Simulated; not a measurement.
# Si2Ni: a relaxation

The task is a relaxation on Si2Ni. The structure is shown as the input types it.

Computed with an electronic-structure code (DFT, r2SCAN, PAW with the program's default frozen-core files, scalar-relativistic; relaxation of cell and atoms, unless a step's input says otherwise).

1 further run of the same task is left out (it didn't finish).

### Step 1. The starting structure

The structure is cubic, space group Fm-3m (No. 225). Conventional cell: a = 5.387 Å, b = 5.387 Å, c = 5.387 Å, α = 90.00°, β = 90.00°, γ = 90.00°. Si (site symmetry -43m) is surrounded by 4 Ni at 2.33 Å. Ni (site symmetry m-3m) has 8 Si at 2.33 Å as nearest neighbours.

Coordinates:

```cif
data_structure
_symmetry_space_group_name_H-M 'Fm-3m'
_symmetry_Int_Tables_number 225
_cell_length_a 5.3874
_cell_length_b 5.3874
_cell_length_c 5.3874
_cell_angle_alpha 90.000
_cell_angle_beta 90.000
_cell_angle_gamma 90.000
_cell_volume 156.37
loop_
_atom_site_label
_atom_site_type_symbol
_atom_site_symmetry_multiplicity
_atom_site_Wyckoff_symbol
_atom_site_fract_x
_atom_site_fract_y
_atom_site_fract_z
_atom_site_occupancy
Si1 Si 8 c 0.25000 0.75000 0.75000 1
Ni1 Ni 4 a 0.00000 0.00000 0.00000 1
```

### Step 2. Running it

File input.yaml:

```yaml
crystal:
  lattice:
    - [0.0, 2.69370897906, 2.69370897906]
    - [2.69370897906, 0.0, 2.69370897906]
    - [2.69370897906, 2.69370897906, 0.0]
  atoms:
    - { symbol: Si, position: [0.25, 0.25, 0.25] }
    - { symbol: Si, position: [0.75, 0.75, 0.75] }
    - { symbol: Ni, position: [0.0, 0.0, 0.0] }
kpoints:
  mp_grid: { grid: [10, 10, 10] }
scf:
  occupations: { method: fermi_dirac, width: 0.1 }
  max_iter: 50
hamiltonian:
  xc: r2scan
  pseudopotentials: { kind: paw }
relax:
  f_tol: 0.002
  max_steps: 80
  cell: { p_target: 10 }
  max_displacement: 2.0
output:
  forces: true
  stress: true
  write_density: true
  write_potential: true
  elf: true
  volumetric_format: npy
```

Started as:

```sh
$ dft run input.yaml --threads 2 --pin off --max-ram 5120MiB --backend cpu --events-out ev --progress --plain --runs-dir out
```

Log:

```text
Engine: dft
Pseudopotentials: kind: paw
Pseudopotential: Si, paw, valence charge 4, recommended cutoff 500 eV (meta_gga), Si.paw
Pseudopotential: Ni, paw, valence charge 18, recommended cutoff 500 eV (meta_gga), Ni.paw
Functional definition: r2SCAN
  parameter k0 = 0.174
  parameter k1 = 0.065
  parameter a1 = 4.9479
  exchange = r2scan_x(k0 = k0, k1 = k1, a1 = a1)
  correlation = r2scan_c
Crystal: 3 atoms, lattice volume = 39.091 Å³
Basis set: ecut = 500 eV, 965 PW (Γ), exchange–correlation on 120×120×120 points (64 copies of the dense FFT grid, shifted against one another)
Bands: 17, of which v1, the nominal top of the filled ones, is band 13 counted from 1 (12 counted from 0)
Symmetry: 48 space group operations
Space group: Fm-3m (ITA 225), of the structure as read, at distance tolerance 3.4e-5 Å
k-points: 47 of 1000
Non-local potential: Si, projectors of the file, l = 0: 2, l = 1: 2, l = 2: 2
Non-local potential: Ni, projectors of the file, l = 0: 3, l = 1: 2, l = 2: 3, l = 3: 1
PAW form: soft (Blöchl's): semilocal exchange-correlation on the pseudo side does not see the compensation charge
PAW frozen core: Si, regenerated for the run's functional (the file was generated under x = pbe(κ = 0.804, μ = 0.2195149727645171), c = pbe(β = 0.06672455060314922))
PAW frozen core: Ni, regenerated for the run's functional (the file was generated under x = pbe(κ = 0.804, μ = 0.2195149727645171), c = pbe(β = 0.06672455060314922))
PAW one-centre angular grid: Si, 302 points (default); XC on 160 Gauss nodes
PAW one-centre angular grid: Ni, 590 points (default); XC on 160 Gauss nodes
Initial density: superposition of atomic densities (neutral atoms: chi_scale 0, normalization atom), corrected by the library's trained network
Initial wavefunctions: pseudopotential atomic-orbital guess
Functional: x = r2scan, c = r2scan; τ floored in thin density (d = 2e-4 eV/Å³)
SCF iter   1: F=—  HF=-7124.421126 eV  |F-HF|=—  |Δ(HF+E_count)|=         —  Δρ=1.49e-2  dr2=9.14e-2  dr2_τ=7.07e-2  ethr=1.77e-3  ⟨swp⟩=5.2  Hψ=4157  notcnv=0
preconditioner: auto → Kerker (q_TF=auto, 2.549 Å⁻¹)  [metal: Δε(μ)=0.095 eV  Ē_g=8.917 eV  σ=0.100 eV  W_gap=0.23  n_scr=14 (ndim 8)  ℏωp=25.2 eV  f_vac=0.000  D(μ)=0.83/eV (n_scr^D=0)]
SCF iter   2: F=—  HF=-7124.500563 eV  |F-HF|=—  |Δ(HF+E_count)|=   7.94e-2  Δρ=1.69e-2  dr2=5.91e-2  dr2_τ=4.72e-4  ethr=3.51e-4  ⟨swp⟩=2.2  Hψ=1804  notcnv=0
SCF iter   3: F=—  HF=-7124.492753 eV  |F-HF|=—  |Δ(HF+E_count)|=   7.81e-3  Δρ=5.68e-3  dr2=1.45e-2  dr2_τ=2.41e-5  ethr=2.27e-4  ⟨swp⟩=2.1  Hψ=1271  notcnv=0
SCF iter   4: F=—  HF=-7124.491086 eV  |F-HF|=—  |Δ(HF+E_count)|=   1.67e-3  Δρ=2.18e-3  dr2=1.21e-3  dr2_τ=1.01e-5  ethr=5.58e-5  ⟨swp⟩=1.2  Hψ=874  notcnv=0
SCF iter   5: F=—  HF=-7124.491074 eV  |F-HF|=—  |Δ(HF+E_count)|=   1.15e-5  Δρ=1.29e-3  dr2=4.24e-4  dr2_τ=7.51e-6  ethr=4.65e-6  ⟨swp⟩=2.1  Hψ=1315  notcnv=0
SCF iter   6: F=—  HF=-7124.491048 eV  |F-HF|=—  |Δ(HF+E_count)|=   2.64e-5  Δρ=4.73e-4  dr2=5.50e-5  dr2_τ=1.90e-7  ethr=1.63e-6  ⟨swp⟩=2.6  Hψ=1150  notcnv=0
SCF iter   7: F=—  HF=-7124.491044 eV  |F-HF|=—  |Δ(HF+E_count)|=   4.16e-6  Δρ=1.16e-4  dr2=4.14e-6  dr2_τ=3.69e-8  ethr=2.11e-7  ⟨swp⟩=1.1  Hψ=854  notcnv=0
SCF iter   8: F=—  HF=-7124.491044 eV  |F-HF|=—  |Δ(HF+E_count)|=   1.36e-7  Δρ=2.97e-5  dr2=3.99e-7  dr2_τ=3.24e-9  ethr=1.59e-8  ⟨swp⟩=2.8  Hψ=1466  notcnv=0
SCF iter   9: F=-7124.491044 eV  HF=-7124.491044 eV  |F-HF|=4.39e-9  |Δ(HF+E_count)|=   2.44e-8  Δρ=8.30e-6  dr2=1.49e-8  dr2_τ=8.40e-11  ethr=3.85e-10  ⟨swp⟩=8.6  Hψ=5079  notcnv=0
SCF 1 converged in 9 iterations: F = -7124.491044 eV  dr2 = 1.49e-8
relax step   1: F+E_penalty+E_count = -7124.49104404 eV  Δ(F+E_penalty+E_count) = +0.000e0 eV  max|allowed force component| = 2.467e-17 eV/Å  Δτ_max = 0.0000 Å  P = +0.010 GPa  Ω = 39.091 Å³  (9 SCF iters, dr2 threshold 1.00e-7 eV, accepted)
Crystal: 3 atoms, lattice volume = 37.780 Å³
Basis set: ecut = 500 eV, 941 PW (Γ), exchange–correlation on 120×120×120 points (64 copies of the dense FFT grid, shifted against one another)
Initial density: handed on by an earlier stage of this run
Initial wavefunctions: those handed on with the density
iter 1 solved again at ethr=2.29e-5 eV; its pass at ethr=3.10e-3 eV (dr2=5.96e-3 eV) is discarded
SCF iter   1: F=—  HF=-7124.452544 eV  |F-HF|=—  |Δ(HF+E_count)|=         —  Δρ=5.23e-3  dr2=6.02e-3  dr2_τ=1.27e-2  ethr=2.29e-5  ⟨swp⟩=1.0  Hψ=4837  notcnv=0
preconditioner: auto → Kerker (q_TF=auto, 2.564 Å⁻¹)  [metal: Δε(μ)=0.145 eV  Ē_g=9.109 eV  σ=0.100 eV  W_gap=0.33  n_scr=14 (ndim 8)  ℏωp=25.6 eV  f_vac=0.000  D(μ)=0.90/eV (n_scr^D=8)]
SCF iter   2: F=—  HF=-7124.468612 eV  |F-HF|=—  |Δ(HF+E_count)|=   1.61e-2  Δρ=5.08e-3  dr2=7.78e-3  dr2_τ=3.88e-5  ethr=2.29e-5  ⟨swp⟩=2.0  Hψ=1552  notcnv=0
SCF iter   3: F=—  HF=-7124.467719 eV  |F-HF|=—  |Δ(HF+E_count)|=   8.93e-4  Δρ=1.92e-3  dr2=1.22e-3  dr2_τ=1.18e-5  ethr=2.29e-5  ⟨swp⟩=2.1  Hψ=1145  notcnv=0
SCF iter   4: F=—  HF=-7124.467697 eV  |F-HF|=—  |Δ(HF+E_count)|=   2.21e-5  Δρ=6.18e-4  dr2=2.42e-4  dr2_τ=3.07e-6  ethr=4.70e-6  ⟨swp⟩=1.0  Hψ=799  notcnv=0
SCF iter   5: F=—  HF=-7124.467691 eV  |F-HF|=—  |Δ(HF+E_count)|=   6.25e-6  Δρ=1.77e-4  dr2=1.89e-5  dr2_τ=2.99e-7  ethr=9.30e-7  ⟨swp⟩=2.0  Hψ=1237  notcnv=0
SCF iter   6: F=—  HF=-7124.467697 eV  |F-HF|=—  |Δ(HF+E_count)|=   6.31e-6  Δρ=3.10e-4  dr2=2.28e-5  dr2_τ=5.67e-8  ethr=7.28e-8  ⟨swp⟩=2.1  Hψ=1120  notcnv=0
SCF iter   7: F=—  HF=-7124.467696 eV  |F-HF|=—  |Δ(HF+E_count)|=   1.47e-6  Δρ=4.98e-5  dr2=6.18e-7  dr2_τ=2.51e-9  ethr=7.28e-8  ⟨swp⟩=2.4  Hψ=1103  notcnv=0
SCF iter   8: F=—  HF=-7124.467696 eV  |F-HF|=—  |Δ(HF+E_count)|=   7.47e-8  Δρ=3.82e-5  dr2=3.19e-7  dr2_τ=7.87e-10  ethr=1.15e-9  ⟨swp⟩=8.3  Hψ=5223  notcnv=0
SCF iter   9: F=-7124.467696 eV  HF=-7124.467696 eV  |F-HF|=9.82e-10  |Δ(HF+E_count)|=   2.28e-8  Δρ=4.54e-6  dr2=3.99e-9  dr2_τ=3.57e-11  ethr=1.15e-9  ⟨swp⟩=8.6  Hψ=4980  notcnv=0
SCF 2 converged in 9 iterations: F = -7124.467696 eV  dr2 = 3.99e-9
relax step   2: F+E_penalty+E_count = -7124.46769576 eV  Δ(F+E_penalty+E_count) = +2.335e-2 eV  max|allowed force component| = 5.551e-17 eV/Å  Δτ_max = 0.0000 Å  P = +6.009 GPa  Ω = 37.780 Å³  energy of the carried Pulay correction = +5.172e-4 eV  (9 SCF iters, dr2 threshold 3.00e-7 eV, accepted)
Crystal: 3 atoms, lattice volume = 36.955 Å³
iter 1 solved again at ethr=1.22e-5 eV; its pass at ethr=3.10e-3 eV (dr2=3.17e-3 eV) is discarded
SCF iter   1: F=—  HF=-7124.419634 eV  |F-HF|=—  |Δ(HF+E_count)|=         —  Δρ=3.74e-3  dr2=2.95e-3  dr2_τ=5.41e-3  ethr=1.22e-5  ⟨swp⟩=1.7  Hψ=4628  notcnv=0
preconditioner: auto → Kerker (q_TF=auto, 2.573 Å⁻¹)  [metal: Δε(μ)=0.070 eV  Ē_g=9.285 eV  σ=0.100 eV  W_gap=0.17  n_scr=14 (ndim 8)  ℏωp=25.9 eV  f_vac=0.000  D(μ)=0.89/eV (n_scr^D=8)]
SCF iter   2: F=—  HF=-7124.426459 eV  |F-HF|=—  |Δ(HF+E_count)|=   6.83e-3  Δρ=3.70e-3  dr2=3.84e-3  dr2_τ=1.96e-5  ethr=1.14e-5  ⟨swp⟩=2.0  Hψ=1454  notcnv=0
SCF iter   3: F=—  HF=-7124.425998 eV  |F-HF|=—  |Δ(HF+E_count)|=   4.62e-4  Δρ=1.22e-3  dr2=5.08e-4  dr2_τ=5.00e-6  ethr=1.14e-5  ⟨swp⟩=2.2  Hψ=1085  notcnv=0
SCF iter   4: F=—  HF=-7124.425994 eV  |F-HF|=—  |Δ(HF+E_count)|=   3.64e-6  Δρ=3.96e-4  dr2=1.04e-4  dr2_τ=1.51e-6  ethr=1.95e-6  ⟨swp⟩=1.0  Hψ=807  notcnv=0
SCF iter   5: F=—  HF=-7124.425978 eV  |F-HF|=—  |Δ(HF+E_count)|=   1.63e-5  Δρ=1.33e-4  dr2=9.73e-6  dr2_τ=1.39e-7  ethr=3.99e-7  ⟨swp⟩=2.0  Hψ=1254  notcnv=0
SCF iter   6: F=—  HF=-7124.425980 eV  |F-HF|=—  |Δ(HF+E_count)|=   2.50e-6  Δρ=2.08e-4  dr2=9.80e-6  dr2_τ=2.35e-8  ethr=3.74e-8  ⟨swp⟩=2.1  Hψ=1135  notcnv=0
SCF iter   7: F=-7124.425980 eV  HF=-7124.425980 eV  |F-HF|=9.56e-8  |Δ(HF+E_count)|=   5.33e-7  Δρ=3.12e-5  dr2=2.42e-7  dr2_τ=1.50e-9  ethr=1.15e-9  ⟨swp⟩=7.5  Hψ=5896  notcnv=0
SCF 3 converged in 7 iterations: F = -7124.425980 eV  dr2 = 2.42e-7
relax step   3: F+E_penalty+E_count = -7124.42597960 eV  Δ(F+E_penalty+E_count) = +4.172e-2 eV  max|allowed force component| = 2.930e-17 eV/Å  Δτ_max = 0.0000 Å  P = +10.423 GPa  Ω = 36.955 Å³  energy of the carried Pulay correction = +8.516e-4 eV  (7 SCF iters, dr2 threshold 3.00e-7 eV, accepted)
[... 9 lines left out ...]
relax step   4: F+E_penalty+E_count = -7124.43068756 eV  Δ(F+E_penalty+E_count) = -4.708e-3 eV  max|allowed force component| = 3.701e-17 eV/Å  Δτ_max = 0.0000 Å  P = +9.999 GPa  Ω = 37.030 Å³  energy of the carried Pulay correction = +8.211e-4 eV  (5 SCF iters, dr2 threshold 3.00e-7 eV, accepted)
Initial wavefunctions: pseudopotential atomic-orbital guess (no wavefunctions were taken with the density)
iter 1 solved again at ethr=3.78e-7 eV; its pass at ethr=3.10e-3 eV (dr2=9.84e-5 eV) is discarded
SCF iter   1: F=—  HF=-7124.429949 eV  |F-HF|=—  |Δ(HF+E_count)|=         —  Δρ=1.15e-4  dr2=1.73e-6  dr2_τ=1.05e-6  ethr=3.78e-7  ⟨swp⟩=3.0  Hψ=6358  notcnv=0
preconditioner: auto → Kerker (q_TF=auto, 2.572 Å⁻¹)  [metal: Δε(μ)=0.067 eV  Ē_g=9.262 eV  σ=0.100 eV  W_gap=0.17  n_scr=14 (ndim 8)  ℏωp=25.9 eV  f_vac=0.001  D(μ)=0.89/eV (n_scr^D=8)]
SCF iter   2: F=—  HF=-7124.429949 eV  |F-HF|=—  |Δ(HF+E_count)|=   7.12e-7  Δρ=1.87e-4  dr2=8.20e-6  dr2_τ=1.34e-7  ethr=6.64e-9  ⟨swp⟩=2.0  Hψ=1407  notcnv=0
SCF iter   3: F=—  HF=-7124.429949 eV  |F-HF|=—  |Δ(HF+E_count)|=   8.30e-7  Δρ=2.04e-4  dr2=9.10e-6  dr2_τ=6.52e-8  ethr=6.64e-9  ⟨swp⟩=2.0  Hψ=1421  notcnv=0
SCF iter   4: F=—  HF=-7124.429948 eV  |F-HF|=—  |Δ(HF+E_count)|=   1.39e-6  Δρ=2.24e-5  dr2=9.54e-8  dr2_τ=1.29e-9  ethr=6.64e-9  ⟨swp⟩=2.0  Hψ=1365  notcnv=0
SCF iter   5: F=—  HF=-7124.429948 eV  |F-HF|=—  |Δ(HF+E_count)|=   5.74e-8  Δρ=5.57e-6  dr2=8.57e-9  dr2_τ=2.67e-10  ethr=3.67e-10  ⟨swp⟩=2.1  Hψ=1141  notcnv=0
SCF iter   6: F=—  HF=-7124.429948 eV  |F-HF|=—  |Δ(HF+E_count)|=  6.98e-10  Δρ=3.61e-6  dr2=3.55e-9  dr2_τ=5.11e-12  ethr=3.30e-11  ⟨swp⟩=2.5  Hψ=1285  notcnv=0
SCF iter   7: F=—  HF=-7124.429948 eV  |F-HF|=—  |Δ(HF+E_count)|=  1.64e-10  Δρ=1.32e-6  dr2=5.07e-10  dr2_τ=5.79e-12  ethr=1.37e-11  ⟨swp⟩=1.0  Hψ=799  notcnv=0
SCF iter   8: F=-7124.429948 eV  HF=-7124.429948 eV  |F-HF|=8.19e-12  |Δ(HF+E_count)|=  3.00e-11  Δρ=2.04e-7  dr2=1.53e-11  dr2_τ=1.20e-13  ethr=1.00e-12  ⟨swp⟩=5.1  Hψ=4078  notcnv=0
SCF 5 converged in 8 iterations: F = -7124.429948 eV  dr2 = 1.53e-11
relax step   5: F+E_penalty+E_count = -7124.42994802 eV  Δ(F+E_penalty+E_count) = +7.395e-4 eV  max|allowed force component| = 1.049e-16 eV/Å  Δτ_max = 0.0000 Å  P = +9.988 GPa  Ω = 37.030 Å³  stress off target by 1.17e-2 GPa  SCF on the basis re-selected at this cell (its energy is not comparable with the rows above)  (8 SCF iters)
basis re-selected at this cell: Δ(F+E_penalty+E_count) = +7.395e-4 eV, ΔP = -0.010 GPa vs the last step (what re-selecting the basis moved, of the pressure what is left beyond the Pulay correction that the steps carried, after the strain that the cell walked since its last selection, with what the two solves' SCF thresholds leave and, on support functions, any second-order correction that the steps lacked; it is no measure of the basis error at this ecutwfc). This SCF's stress stands 1.17e-2 GPa from its target on what of the cell is left free (relax.cell.stress_tol is 5.00e-2 GPa) and its largest allowed force component is 1.05e-16 eV/Å (relax.f_tol is 2.00e-3 eV/Å): within both
SCF converged after 8 iterations
Free energy (F): -7124.429948 eV
Harris-Foulkes:  -7124.429948 eV  (|F-HF|=8.19e-12)
Internal energy: -7124.401703 eV  (E = F + TS)
E sigma→0 (E₀):  -7124.415825 eV
Entropy (-TS):   -0.028245 eV (-9.415 meV/atom)
Fermi energy:    14.589263 eV
--- Per-component energies (eV) ---
  E_band       = -348.890115
  E_kinetic    = 375.011965
  E_local      = -4826.477532  (includes V_loc(G=0)·N_el)
  E_nonlocal   = 680.808569
  E_hartree    = 2095.602239
  E_xc         = -187.922696
  E_vxc        = -226.607794  (∫ρ·V_xc dr)
  E_paw        = -2678.170027  (= ΣΔE_a)
  E_vpaw       = -556.573559  (= ΣTr[D̂ρ^β])
  E_aug_tail   = 0.000236  (compensation charges beyond the density's cutoff)
  E_vtau       = 13.743180  (kinetic-family band-sum trace: ∫τ·v_τ [+ j·A + Jᵃ·Aᵃ] dr)
  E_ewald      = -2582.801522
  E_core_change = -0.452935  (= ΣΔE_core)
  E_smearing   = -0.028245  (= −TS)
  E_closure    = 0.000000  (closes the sum)
  Σ components = -7124.429948   (vs F -7124.429948, Δ=0.00e0)
--- Forces (eV/Å), atoms counted from 1 ---
  atom   1  Si    -0.00000000    -0.00000000    -0.00000000
  atom   2  Si     0.00000000     0.00000000    -0.00000000
  atom   3  Ni    -0.00000000     0.00000000    -0.00000000
  max |Σ_I F_I| component: 4.63e-17 eV/Å
--- Stress (GPa, compression-positive) ---
        9.988304      -0.000000      -0.000000
       -0.000000       9.988304      -0.000000
       -0.000000      -0.000000       9.988304
  P = ⅓ Tr σ = 9.9883 GPa (99.883 kbar)
--- Band table (eV; the first three rows and the last of 47) ---
  k-point 0: bands = ["-94.2207", "-53.1405", "-53.1405", "-53.1405", "-0.8317", "8.4999", "8.4999", "8.4999", "10.3226", "10.3226", "15.0769", "16.3147", "16.3147", "16.3147", "16.6018", "16.6018", "16.6018"]
  k-point 1: bands = ["-94.2207", "-53.1406", "-53.1405", "-53.1405", "-0.6676", "8.2147", "8.5526", "8.5526", "10.2926", "10.2926", "14.0564", "15.4756", "15.4756", "15.5843", "17.4574", "17.4574", "18.5106"]
  k-point 2: bands = ["-94.2207", "-53.1410", "-53.1406", "-53.1406", "-0.1795", "7.3904", "8.6887", "8.6887", "10.2430", "10.2430", "12.3049", "14.5714", "14.5714", "15.9791", "17.4019", "17.4019", "18.7674"]
  k-point 46: bands = ["-94.2207", "-53.1417", "-53.1414", "-53.1411", "4.3446", "5.1081", "6.1502", "7.1739", "10.0389", "10.2553", "10.3359", "10.7272", "11.5322", "16.0053", "18.0819", "18.3640", "21.1724"]
--- Relaxed structure (4 steps of the walk, 4 accepted, 1 SCFs on fresh bases) ---
  F+E_penalty+E_count = -7124.42994802 eV   max|allowed force component| = 1.049e-16 eV/Å   (the final SCF, on the basis selected at the relaxed cell)
  cell:  # Å, volume = 37.0295 Å³
    - [-1.4012273091152051e-34, 2.6454899430712295, 2.6454899430712295]
    - [2.6454899430712295, -3.821529024602775e-34, 2.6454899430712295]
    - [2.6454899430712295, 2.6454899430712295, -4.203681927138862e-34]
  atoms:
    - { symbol: Si, position: [0.24999999999999997, 0.24999999999999997, 0.24999999999999997] }
    - { symbol: Si, position: [0.7499999999999999, 0.7499999999999999, 0.7499999999999999] }
    - { symbol: Ni, position: [9.408849762397207e-34, -6.5191660886688825e-34, -6.2907718464154414e-34] }
```

It took 13 s on 2 threads of Arm Neoverse V1, shared host; peak memory 0.47 GiB.

### Step 3. Can this be trusted?

The run converged and reported no error. Convergence says nothing about whether the input makes sense.

Look at the input: relax.max_displacement is 2.0. The risk: steps too long. It still converged here, which does not make the setting sound.

The test: delete relax.max_displacement (the default then holds).

### Step 4. A check with that setting changed

Besides the cure, the input differs in scf.max_iter, output requests.

input.yaml: that of step 2 with these lines changed.

```diff
@@ -13,3 +13,2 @@
   occupations: { method: fermi_dirac, width: 0.1 }
-  max_iter: 50
 hamiltonian:
@@ -21,3 +20,2 @@
   cell: { p_target: 10 }
-  max_displacement: 2.0
 output:
@@ -25,5 +23 @@
   stress: true
-  write_density: true
-  write_potential: true
-  elf: true
-  volumetric_format: npy
```

Started as:

```sh
$ dft run input.yaml --threads 2 --pin off --max-ram 5120MiB --backend cpu --events-out ev --progress --plain --runs-dir out
```

From the output:

```text
[...]
Basis set: ecut = 500 eV, 965 PW (Γ), exchange–correlation on 120×120×120 points (64 copies of the dense FFT grid, shifted against one another)
[...]
k-points: 47 of 1000
[...]
SCF iter   1: F=—  HF=-7124.421126 eV  |F-HF|=—  |Δ(HF+E_count)|=         —  Δρ=1.49e-2  dr2=9.14e-2  dr2_τ=7.07e-2  ethr=1.77e-3  ⟨swp⟩=5.2  Hψ=4157  notcnv=0
preconditioner: auto → Kerker (q_TF=auto, 2.549 Å⁻¹)  [metal: Δε(μ)=0.095 eV  Ē_g=8.917 eV  σ=0.100 eV  W_gap=0.23  n_scr=14 (ndim 8)  ℏωp=25.2 eV  f_vac=0.000  D(μ)=0.83/eV (n_scr^D=0)]
SCF iter   2: F=—  HF=-7124.500563 eV  |F-HF|=—  |Δ(HF+E_count)|=   7.94e-2  Δρ=1.69e-2  dr2=5.91e-2  dr2_τ=4.72e-4  ethr=3.51e-4  ⟨swp⟩=2.2  Hψ=1804  notcnv=0
[...]
relax step   1: F+E_penalty+E_count = -7124.49104404 eV  Δ(F+E_penalty+E_count) = +0.000e0 eV  max|allowed force component| = 1.850e-17 eV/Å  Δτ_max = 0.0000 Å  P = +0.010 GPa  Ω = 39.091 Å³  (9 SCF iters, dr2 threshold 1.00e-7 eV, accepted)
[...]
Basis set: ecut = 500 eV, 941 PW (Γ), exchange–correlation on 120×120×120 points (64 copies of the dense FFT grid, shifted against one another)
[...]
relax step   2: F+E_penalty+E_count = -7124.46769575 eV  Δ(F+E_penalty+E_count) = +2.335e-2 eV  max|allowed force component| = 6.785e-17 eV/Å  Δτ_max = 0.0000 Å  P = +6.009 GPa  Ω = 37.780 Å³  energy of the carried Pulay correction = +5.172e-4 eV  (9 SCF iters
[...]
relax step   3: F+E_penalty+E_count = -7124.42597949 eV  Δ(F+E_penalty+E_count) = +4.172e-2 eV  max|allowed force component| = 6.476e-17 eV/Å  Δτ_max = 0.0000 Å  P = +10.423 GPa  Ω = 36.955 Å³  energy of the carried Pulay correction = +8.516e-4 eV  (7 SCF iter
[...]
relax step   4: F+E_penalty+E_count = -7124.43087678 eV  Δ(F+E_penalty+E_count) = -4.897e-3 eV  max|allowed force component| = 1.264e-16 eV/Å  Δτ_max = 0.0000 Å  P = +9.981 GPa  Ω = 37.033 Å³  energy of the carried Pulay correction = +8.199e-4 eV  (5 SCF iters
[...]
SCF iter   7: F=—  HF=-7124.430137 eV  |F-HF|=—  |Δ(HF+E_count)|=  1.73e-10  Δρ=1.39e-6  dr2=5.57e-10  dr2_τ=6.35e-12  ethr=1.44e-11  ⟨swp⟩=1.0  Hψ=799  notcnv=0
SCF iter   8: F=-7124.430137 eV  HF=-7124.430137 eV  |F-HF|=1.46e-11  |Δ(HF+E_count)|=  3.46e-11  Δρ=2.20e-7  dr2=1.75e-11  dr2_τ=1.41e-13  ethr=1.00e-12  ⟨swp⟩=5.2  Hψ=4063  notcnv=0
[...]
relax step   5: F+E_penalty+E_count = -7124.43013697 eV  Δ(F+E_penalty+E_count) = +7.398e-4 eV  max|allowed force component| = 1.018e-16 eV/Å  Δτ_max = 0.0000 Å  P = +9.971 GPa  Ω = 37.033 Å³  stress off target by 2.89e-2 GPa  SCF on the basis re-selected at t
[...]
SCF converged after 8 iterations
Free energy (F): -7124.430137 eV
[...]
E sigma→0 (E₀):  -7124.416014 eV
[...]
Fermi energy:    14.587625 eV
[...]
  P = ⅓ Tr σ = 9.9711 GPa (99.711 kbar)
--- Relaxed structure (4 steps of the walk, 4 accepted, 1 SCFs on fresh bases) ---
[...]
```

Wall time 12 s (2 threads of Arm Neoverse V1, shared host); peak memory 0.47 GiB.

```tsv
run	ending	energy change	pressure (GPa)	gap (eV)	force (eV/Å)	cycles	time
first try	converged	+0.1 meV/atom	10.0	0.00	0.00	38	13 s
second try	converged	0	10.0	0.00	0.00	38	12 s
```

### Step 5. What came out

```
                           quantity                      value
                          first try                  converged
                 setting under test       max_displacement 2.0
                         second try                  converged
energy (zero set by the potentials)              -7124.4301 eV
                           pressure                   9.97 GPa
                    gap on the mesh  none (metal on this mesh)
                      largest force                 0.000 eV/Å
```

In words: Both runs end at the same energy: the doubtful setting did not spoil the result here. The reference has no spin polarisation; with Ni present, a magnetic state may lie lower.
